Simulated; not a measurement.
Set up this calculation, as the native input.

```yaml
Task: relaxation of cell and atoms
Functional: BLYP
Dispersion: D4
Potentials_or_basis: built-in PAW
Cutoff: "420 eV (not typed: the program's choice for these potentials)"
k_mesh: 8 × 8 × 8
Occupations: fermi-dirac, width 0.05 eV
Spin: no spin polarisation
```

The system is LuAs.

```
Lu As
1.0
     0.00000    2.83819    2.83819
     2.83819    0.00000    2.83819
     2.83819    2.83819    0.00000
Lu As
1 1
Direct
  0.50000 0.50000 0.50000
  0.00000 0.00000 0.00000
```

The cell is a database's computed one.

These files were run (other wordings do the same):

input.yaml

```yaml
crystal:
  lattice:
    - [0.0, 2.838190747, 2.838190747]
    - [2.838190747, 0.0, 2.838190747]
    - [2.838190747, 2.838190747, 0.0]
  atoms:
    - { symbol: Lu, position: [0.5, 0.5, 0.5] }
    - { symbol: As, position: [0.0, 0.0, 0.0] }
hamiltonian:
  xc: blyp
  pseudopotentials: { kind: paw }
  dispersion: d4
kpoints:
  mp_grid: { grid: [8, 8, 8] }
scf:
  occupations: { method: fermi_dirac, width: 0.05 }
output:
  forces: true
  stress: true
relax:
  f_tol: 0.01
  max_steps: 40
  cell: { stress_tol: 0.05 }
```

Potentials or basis: built-in PAW.

Launch:

```console
$ dft run input.yaml --threads 2 --pin off --max-ram 5632MiB --backend cpu --events-out ev --progress --plain --runs-dir out
```

It gave:

```yaml
Relaxed_volume: 22.91 Å³/atom
Relaxed_cell: a = 4.016 Å, b = 4.016 Å, c = 4.016 Å, α = 60.00°, β = 60.00°, γ = 60.00°
Space_group_after_relaxing_to_0.05_Å: Fm-3m (No. 225)
Energy_gained_by_relaxing: 0.0 meV/atom
Ionic_steps: 3
Pressure_after_relaxing: 0.0 GPa
```

Caveat: the plane-wave basis is chosen anew once the cell has moved, so the energies of steps on either side of that aren't comparable; the PAW data sets come from PBE, with cores solved anew for the run's functional, which leaves a small shift of forces and pressure.

It took 4.7 s on 2 threads of Arm Neoverse V1, on a shared host, peak memory 0.35 GiB.
